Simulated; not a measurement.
Set up this calculation, as the native input.

| Quantity | Value |
| --- | --- |
| Task | band structure |
| Functional | PBEsol |
| Potentials or basis | built-in PAW |
| Cutoff | 420 eV (not typed: the program's choice for these potentials) |
| k mesh | 9 × 9 × 9 |
| Occupations | fermi-dirac, width 0.05 eV |
| Spin | no spin polarisation |
| Hubbard terms | Zr d U = 2 eV |
| Path | [["G", "L", "B1"], ["B", "Z", "G", "X"], ["Q", "F", "P1", "Z"], ["L", "P"]] |
| Points for each segment of the path | 14 |
| Hubbard projectors | ortho-atomic (the default) |
| Double counting | fll (the default) |

Crystal: Zr2CN.

```xyz
4
Lattice="1.6450 0.9497 5.3726 -1.6450 0.9497 5.3726 0.0000 -1.8995 5.3726" Properties=species:S:1:pos:R:3 pbc="T T T"
Zr    0.0000    0.0000    4.0445
Zr    0.0000    0.0000   12.0734
N     0.0000    0.0000    8.0589
C     0.0000    0.0000    0.0000
```

The cell comes from a database or a generator and needn't be the stable form of this composition.

These files were run (other wordings do the same):

input.yaml

```yaml
crystal:
  lattice:
    - [1.644982798, 0.9497312612, 5.3726182906]
    - [-1.644982798, 0.9497312612, 5.3726182906]
    - [0.0, -1.8994625224, 5.3726182906]
  atoms:
    - { symbol: Zr, position: [0.25093274, 0.25093274, 0.25093274] }
    - { symbol: Zr, position: [0.74906726, 0.74906726, 0.74906726] }
    - { symbol: "N", position: [0.5, 0.5, 0.5] }
    - { symbol: C, position: [0.0, 0.0, 0.0] }
hamiltonian:
  xc: pbesol
  pseudopotentials: { kind: paw }
  hubbard: { sites: [{ species: Zr, l: d, u_eff: 2.0 }] }
kpoints:
  mp_grid: { grid: [9, 9, 9] }
  band_path:
    path:
      - [[0.0, 0.0, 0.0], [0.5, 0.0, 0.0], [0.5, 0.1874990153, -0.1874990153]]
      - [[0.8125009847, 0.5, 0.1874990153], [0.5, 0.5, 0.5], [0.0, 0.0, 0.0], [0.3437495077, 0.0, -0.3437495077]]
      - [[0.6562504923, 0.3437495077, 0.0], [0.5, 0.5, 0.0], [0.6562504923, 0.6562504923, 0.1874990153], [0.5, 0.5, 0.5]]
      - [[0.5, 0.0, 0.0], [0.8125009847, 0.3437495077, 0.3437495077]]
    npoints: 14
scf:
  occupations: { method: fermi_dirac, width: 0.05 }
  n_extra_bands: 10
output:
  forces: true
  stress: true
  eigenvalues: true
  fatbands: false
```

Potentials or basis: built-in PAW.

The run is started by

```console
$ dft run input.yaml --threads 2 --pin off --max-ram 5632MiB --backend cpu --events-out ev --progress --plain --runs-dir out
```

Results of the run:

```yaml
Pressure: -3.5 GPa
Largest_force: 0.032 eV/Å
Band_gap_on_the_k_mesh: none (metal or under the smearing width)
```

Caveat: U without spin polarisation on a metal has little footing; the PAW data sets come from PBE, with cores solved anew for the run's functional, which leaves a small shift of forces and pressure.

Wall time 3.7 s on 2 threads of Intel(R) Xeon(R) 6975P-C (Granite Rapids), with other jobs on the host, peak memory 0.53 GiB.
